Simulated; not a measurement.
Runs of the program on TiTe2. It takes space group P-3m1 (No. 164, trigonal). The conventional cell has a = 3.777 Å, b = 3.777 Å, c = 6.498 Å, α = 90.00°, β = 90.00°, γ = 120.00°. Te (site symmetry 3m) is surrounded by 3 Ti at 2.77 Å. Ti (site symmetry -3m) is surrounded by 6 Te at 2.77 Å.

```tsv
task	level	spin	cell	k mesh	points for each segment of the path	gap on the mesh (eV)	pressure (GPa)	relaxed volume (Å³/atom)	largest force (eV/Å)
band structure	PBEsol	off	as given	8 × 8 × 4	14	none	-2.3	-	(a)
band structure	RPBE	off	as given	8 × 8 × 4	14	none	(c)	-	(b)
relaxation of cell and atoms	PBEsol	off	relaxed	8 × 8 × 4	-	none	0.0	25.40	-
relaxation of cell and atoms	RPBE	off	relaxed	8 × 8 × 4	-	none	0.0	38.17	-
band structure	LDA	SOC, no magnetisation	as given	6 × 6 × 3	14	none	-4.1	-	0.35
relaxation of cell and atoms	LDA	off	relaxed	8 × 8 × 4	-	none	0.0	24.60	-
band structure	LDA	off	as given	8 × 8 × 4	14	none	-4.1	-	0.31
band structure	PBEsol	SOC, no magnetisation	as given	6 × 6 × 3	14	none	-2.3	-	0.17
```

Alike in all rows: potentials or basis built-in PAW; cutoff (eV) 420; smearing fermi-dirac 0.05 eV.

Problem. Estimate the missing entries.

Solution. (a) 0.13; (b) 0.09; (c) 2.8.

Caveats: the PAW data sets come from PBE, with cores solved anew for the run's functional, which leaves a small shift of forces and pressure; this functional lacks dispersion, which binds the layers, so the pressure and a relaxed spacing across them are unreliable (some runs); spin-orbit coupling is left out, which moves the levels of the heavy elements (some runs); the plane-wave basis is chosen anew once the cell has moved, so the energies of steps on either side of that aren't comparable (some runs); the volume moved by over 15 % (some runs); this functional lacks dispersion, which binds the layers, so the pressure and a relaxed spacing across them are unreliable, and here the layers came unbound (some runs); the volume moved by +43 % from the deposited cell, more than functionals usually miss (some runs).

A k mesh can miss the band edges, and rows without SOC leave out spin-orbit coupling on Te.

A gap of «none» marks a metal or a gap under the smearing width.

Runs at the PBE level aren't shown here.

Timing: 8 timed runs behind this (inputs of 3 atoms) needed 2.7 to 39 s of wall time each (median 7.6 s), on 2 threads of AMD EPYC 9R14 (Zen 4). For example: LDA band structure, 2.7 s; RPBE band structure, 2.8 s; PBEsol cell relaxation, 6.7 s; LDA cell relaxation, 8.4 s; LDA band structure with spin-orbit coupling, 37 s; PBEsol band structure with spin-orbit coupling, 39 s. Launch command: `dft run input.yaml --threads 2 --pin off --max-ram 5632MiB --backend cpu --events-out ev --progress --plain --runs-dir out`. This isn't a like-for-like benchmark. The hosts were shared with other jobs. The program was a development build.
